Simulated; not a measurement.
The following input was run with an electronic-structure code.

```yaml
crystal:
  lattice:
    - [3.8773693339, 0.0, 0.0]
    - [0.0, 3.8773693339, 0.0]
    - [0.0, 0.0, 3.8773693339]
  atoms:
    - { symbol: Ni, position: [0.0, 0.0, 0.0], spin: 0.77 }
    - { symbol: Pt, position: [0.0, 0.5, 0.5], spin: 0.15 }
    - { symbol: Pt, position: [0.5, 0.0, 0.5], spin: 0.15 }
    - { symbol: Pt, position: [0.5, 0.5, 0.0], spin: 0.15 }
basis:
  ecutwfc: 420
kpoints:
  mp_grid: { grid: [12, 12, 12] }
  band_path:
    path:
      - [[0.0, 0.0, 0.0], [0.0, 0.5, 0.0], [0.5, 0.5, 0.0], [0.0, 0.0, 0.0], [0.5, 0.5, 0.5], [0.0, 0.5, 0.0]]
      - [[0.5, 0.5, 0.5], [0.5, 0.5, 0.0]]
    npoints: 14
hamiltonian:
  xc: lda
scf:
  occupations: { method: gaussian, width: 0.1 }
  n_extra_bands: 10
output:
  forces: true
  stress: true
  eigenvalues: true
  populations: true
  dos: { projected: true, de: 0.02, nscf_kmesh: { grid: [18, 18, 18] } }
  bader: true
  write_density: true
  write_potential: true
  elf: true
  volumetric_format: npy
magnetization:
  spin_polarized: true
```

Launched with
```bash
dft run input.yaml --threads 1 --pin off --max-ram 2560MiB --backend cpu --events-out ev --progress --plain --runs-dir out
```

Method: DFT LDA, scalar-relativistic, plane waves, PAW.

From the run's log, abridged:

```
scf.n_extra_bands = 10 over 36 filled bands (N_el = 72.0): the run solves 46 bands
Pseudopotentials: kind: paw
Pseudopotential: Ni, paw, valence charge 18, recommended cutoff 420 eV (normal)
Pseudopotential: Pt, paw, valence charge 18, recommended cutoff 420 eV (normal)
Functional definition: SPW92
Crystal: 4 atoms, lattice volume = 58.292 Å³
Basis set: ecut = 420 eV, 1141 PW (Γ)
Bands: 46, of which v1, the nominal top of the filled ones, is band 36 counted from 1 (35 counted from 0)
Symmetry: 48 space group operations
Space group: Pm-3m (ITA 221), of the structure as read, at distance tolerance 3.9e-5 Å
Magnetic group: BNS 221.92 (UNI 1594), of the structure as read, at distance tolerance 3.9e-5 Å
k-points: 84 of 1728
Initial density: superposition of atomic densities (chi_scale 0.1, normalization cell)
Starting moments: Σ|m| = 1.22 μB on 4 of 4 sites
Initial wavefunctions: pseudopotential atomic-orbital guess
Functional: x = slater, c = lda
SCF iter   1: F=—  HF=-42507.525098 eV  |F-HF|=—  |Δ(HF+E_count)|=         —  Δρ=4.61e-2 (↑4.48e-2 ↓4.61e-2) dr2=5.55e0  dr2_m=8.04e-3  M=0.976 μB ∫|m|=1.006 μB  β_m=0.30  ethr=3.10e-3  ⟨swp⟩=5.3  Hψ=25072  notcnv=0  defer=148
Mixer restart at iter 1: flushing history
spin=Collinear: Kerker preconditioning applied to the charge; magnetization (m = ρ↑ − ρ↓) channel mixes plain (no charge-response kernel on spin).
SCF iter   2: F=—  HF=-42507.912221 eV  |F-HF|=—  |Δ(HF+E_count)|=   3.87e-1  Δρ=3.68e-2 (↑3.23e-2 ↓3.68e-2) dr2=3.42e0  dr2_m=2.20e-2  M=0.887 μB ∫|m|=0.921 μB  β_m=0.65  ethr=3.10e-3  ⟨swp⟩=2.0  Hψ=10014  notcnv=0  defer=616
SCF iter   3: F=—  HF=-42508.416426 eV  |F-HF|=—  |Δ(HF+E_count)|=   5.04e-1  Δρ=1.23e-2 (↑1.14e-2 ↓1.23e-2) dr2=1.72e-1  dr2_m=9.80e-4  M=0.821 μB ∫|m|=0.870 μB  β_m=0.68  ethr=3.10e-3  ⟨swp⟩=3.0  Hψ=12880  notcnv=0  defer=617
SCF iter   4: F=—  HF=-42508.440652 eV  |F-HF|=—  |Δ(HF+E_count)|=   2.42e-2  Δρ=1.52e-2 (↑9.63e-3 ↓1.52e-2) dr2=3.74e-1  dr2_m=4.65e-3  M=0.754 μB ∫|m|=0.802 μB  β_m=0.68  ethr=2.39e-4  ⟨swp⟩=2.1  Hψ=16216  notcnv=0  defer=608
SCF iter   5: F=—  HF=-42508.369946 eV  |F-HF|=—  |Δ(HF+E_count)|=   7.07e-2  Δρ=1.61e-2 (↑3.30e-3 ↓1.61e-2) dr2=9.82e-2  dr2_m=3.19e-2  M=0.959 μB ∫|m|=1.015 μB  β_m=0.84  ethr=2.39e-4  ⟨swp⟩=2.0  Hψ=14177  notcnv=0  defer=608
SCF iter   6: F=—  HF=-42508.395603 eV  |F-HF|=—  |Δ(HF+E_count)|=   2.57e-2  Δρ=8.88e-3 (↑1.81e-3 ↓8.88e-3) dr2=3.31e-2  dr2_m=9.65e-3  M=0.988 μB ∫|m|=1.049 μB  β_m=0.92  ethr=1.36e-4  ⟨swp⟩=2.0  Hψ=10194  notcnv=0  defer=602
SCF iter   7: F=—  HF=-42508.396816 eV  |F-HF|=—  |Δ(HF+E_count)|=   1.21e-3  Δρ=1.35e-3 (↑4.39e-4 ↓1.35e-3) dr2=2.13e-3  dr2_m=1.84e-4  M=0.961 μB ∫|m|=1.025 μB  β_m=0.90  ethr=4.60e-5  ⟨swp⟩=2.0  Hψ=11857  notcnv=0  defer=602
SCF iter   8: F=—  HF=-42508.396622 eV  |F-HF|=—  |Δ(HF+E_count)|=   1.94e-4  Δρ=1.14e-4 (↑1.14e-4 ↓9.93e-5) dr2=5.84e-5  dr2_m=1.08e-7  M=0.972 μB ∫|m|=1.037 μB  β_m=0.95  ethr=2.96e-6  ⟨swp⟩=1.0  Hψ=8466  notcnv=0  defer=602
SCF iter   9: F=—  HF=-42508.396620 eV  |F-HF|=—  |Δ(HF+E_count)|=   2.02e-6  Δρ=7.90e-5 (↑3.53e-5 ↓7.90e-5) dr2=1.09e-5  dr2_m=3.78e-7  M=0.975 μB ∫|m|=1.040 μB  β_m=0.97  ethr=8.11e-8  ⟨swp⟩=1.1  Hψ=7785  notcnv=0  defer=602
SCF iter  10: F=—  HF=-42508.396619 eV  |F-HF|=—  |Δ(HF+E_count)|=   1.00e-6  Δρ=1.63e-5 (↑6.54e-6 ↓1.63e-5) dr2=1.83e-7  dr2_m=5.31e-8  M=0.976 μB ∫|m|=1.041 μB  β_m=0.99  ethr=1.52e-8  ⟨swp⟩=1.0  Hψ=7731  notcnv=0  defer=602
SCF iter  11: F=—  HF=-42508.396619 eV  |F-HF|=—  |Δ(HF+E_count)|=   2.06e-8  Δρ=1.64e-5 (↑3.43e-6 ↓1.64e-5) dr2=1.87e-7  dr2_m=2.60e-8  M=0.976 μB ∫|m|=1.041 μB  β_m=0.92  ethr=2.54e-10  ⟨swp⟩=2.0  Hψ=9574  notcnv=0  defer=602
SCF iter  12: F=—  HF=-42508.396619 eV  |F-HF|=—  |Δ(HF+E_count)|=   4.72e-9  Δρ=1.22e-5 (↑2.60e-6 ↓1.22e-5) dr2=1.01e-7  dr2_m=1.48e-8  M=0.976 μB ∫|m|=1.041 μB  β_m=0.47  ethr=2.54e-10  ⟨swp⟩=1.0  Hψ=7728  notcnv=0  defer=602
SCF iter  13: F=—  HF=-42508.396619 eV  |F-HF|=—  |Δ(HF+E_count)|=   6.59e-9  Δρ=1.96e-6 (↑4.90e-7 ↓1.96e-6) dr2=2.80e-9  dr2_m=3.43e-10  M=0.976 μB ∫|m|=1.041 μB  β_m=0.72  ethr=1.40e-10  ⟨swp⟩=2.0  Hψ=8424  notcnv=0  defer=602
SCF iter  14: F=-42508.396619 eV  HF=-42508.396619 eV  |F-HF|=9.36e-9  |Δ(HF+E_count)|=  9.46e-11  Δρ=3.34e-6 (↑9.53e-7 ↓3.34e-6) dr2=9.97e-9  dr2_m=9.37e-10  M=0.976 μB ∫|m|=1.041 μB  ethr=3.88e-12  ⟨swp⟩=10.5  Hψ=44074  notcnv=0
SCF 1 converged in 14 iterations: F = -42508.396619 eV  dr2 = 9.97e-9
SCF converged after 14 iterations
Magnetization: 0.9761 μB (36.4880 up, 35.5120 down)
Absolute magnetization: 1.0410 μB (∫|ρ↑−ρ↓|, with the PAW one-centre terms)
Spin contamination: 0.0236 ħ² per cell (⟨S²⟩ above its minimum at these occupations)
Per-site moments (μB) at R_I (Å): [(0.63560600, 1.13095708), (0.12302729, 1.13095708), (0.12302729, 1.13095708), (0.12302729, 1.13095708)]
Free energy (F): -42508.396619 eV
Harris-Foulkes:  -42508.396619 eV  (|F-HF|=9.36e-9)
Internal energy: -42508.361762 eV  (E = F + TS)
E sigma→0 (E₀):  -42508.379190 eV
Entropy (-TS):   -0.034856 eV (-8.714 meV/atom)
Fermi energy:    20.958183 eV
--- Per-component energies (eV) ---
  E_band       = -739.715924
  E_kinetic    = 2193.682570
  E_local      = -8175.156673  (includes V_loc(G=0)·N_el)
  E_nonlocal   = 1262.451385
  E_hartree    = 3205.099971
  E_xc         = -864.085267
  E_vxc        = -1015.519946  (∫ρ·V_xc dr)
  E_paw        = -29098.614137  (= ΣΔE_a)
  E_vpaw       = -1415.369425  (= ΣTr[D̂ρ^β])
  E_aug_tail   = 0.000984  (compensation charges beyond the density's cutoff)
  E_ewald      = -11033.566323
  E_core_change = 1.825729  (= ΣΔE_core)
  E_smearing   = -0.034856  (= −TS)
--- Forces (eV/Å), atoms counted from 1 ---
  atom   1  Ni     0.00000000     0.00000000     0.00000000
  atom   2  Pt     0.00000000     0.00000000     0.00000000
  atom   3  Pt     0.00000000     0.00000000     0.00000000
  atom   4  Pt     0.00000000     0.00000000     0.00000000
--- Stress (GPa, compression-positive) ---
      -15.622157       0.000000       0.000000
        0.000000     -15.622157       0.000000
        0.000000       0.000000     -15.622157
  P = ⅓ Tr σ = -15.6222 GPa (-156.222 kbar)
--- Band table (eV; the first three rows and the last of 168) ---
  k-point 0 ↑: bands = ["-81.4855", "-77.6832", "-77.6443", "-77.6443", "-42.3060", "-42.3060", "-42.3060", "-31.9755", "-31.9755", "-31.9755", "-31.7160", "-31.7160", "-31.7160", "-31.6138", "-31.6138", "-31.6138", "11.1493", "13.8841", "14.8920", "14.8920", "14.8920", "14.9295", "14.9295", "17.9065", "17.9065", "17.9065", "19.5923", "19.5923", "20.6464", "20.6464", "20.7003", "20.7003", "20.7003", "21.2044", "21.6285", "21.6285", "21.6285", "22.8247", "22.8247", "22.8247", "29.4943", "29.4943", "30.2106", "31.8734", "31.8734", "31.8734"]
  k-point 1 ↑: bands = ["-81.4855", "-77.6826", "-77.6449", "-77.6443", "-42.3061", "-42.3060", "-42.3060", "-31.9722", "-31.9722", "-31.9698", "-31.7169", "-31.7169", "-31.7162", "-31.6202", "-31.6163", "-31.6163", "11.2405", "13.9441", "14.9217", "14.9450", "14.9450", "14.9484", "15.0037", "17.8590", "17.9333", "17.9333", "19.5406", "19.6103", "20.4859", "20.4859", "20.5679", "20.6183", "20.6988", "21.1223", "21.2408", "21.2408", "21.6287", "22.3672", "23.3924", "23.3924", "29.4515", "29.5174", "30.4969", "31.9401", "31.9401", "32.1015"]
  k-point 2 ↑: bands = ["-81.4855", "-77.6809", "-77.6466", "-77.6443", "-42.3061", "-42.3060", "-42.3060", "-31.9627", "-31.9627", "-31.9532", "-31.7199", "-31.7199", "-31.7169", "-31.6389", "-31.6231", "-31.6231", "11.5095", "14.1163", "14.9957", "15.0077", "15.1029", "15.1029", "15.2200", "17.7249", "18.0092", "18.0092", "19.3832", "19.6633", "19.8738", "19.8738", "20.3531", "20.5183", "20.6949", "20.7876", "20.7876", "20.9004", "21.3221", "21.6293", "24.3811", "24.3811", "29.0950", "29.3321", "31.7536", "31.9407", "31.9407", "32.5677"]
  k-point 83 ↓: bands = ["-80.7419", "-77.5881", "-77.5881", "-77.5881", "-41.5865", "-41.5865", "-41.5865", "-32.0595", "-31.8104", "-31.8104", "-31.8104", "-31.6014", "-31.6014", "-31.5062", "-31.5062", "-31.5062", "14.2512", "14.2677", "14.2677", "14.2677", "17.1845", "17.1845", "17.1845", "18.0386", "18.0386", "18.0386", "18.6709", "18.6709", "20.5914", "20.5914", "20.5914", "20.6266", "20.9717", "20.9717", "20.9717", "21.0451", "21.0451", "21.2633", "21.2633", "21.2633", "26.4436", "26.4436", "26.4436", "27.5730", "36.1487", "36.5390"]
--- Löwdin populations: 4 sites ---
  site symbol q [e]    m [muB]
     0     Ni     17.6030     0.6112
     1     Pt     17.9114     0.1316
     2     Pt     17.9114     0.1316
     3     Pt     17.9114     0.1316
  spilling = 0.009206 (of n_electrons = 72.000000)
--- Bader charges: 4 sites ---
  site symbol charge [e]  shift [e]    m [muB]
     0     Ni      0.4169     0.0029     0.6323
     1     Pt     -0.1390     0.0010     0.1146
     2     Pt     -0.1390     0.0010     0.1146
     3     Pt     -0.1390     0.0010     0.1146
  estimated error of the sums over rays = 1.9e-4 e
```

The calculation finished and met its thresholds.

The run took 100 s on 1 thread of Arm Neoverse V2, on a shared host, peak memory 0.7 GiB.

Spin-orbit coupling is left out, which matters for the bands of heavy elements.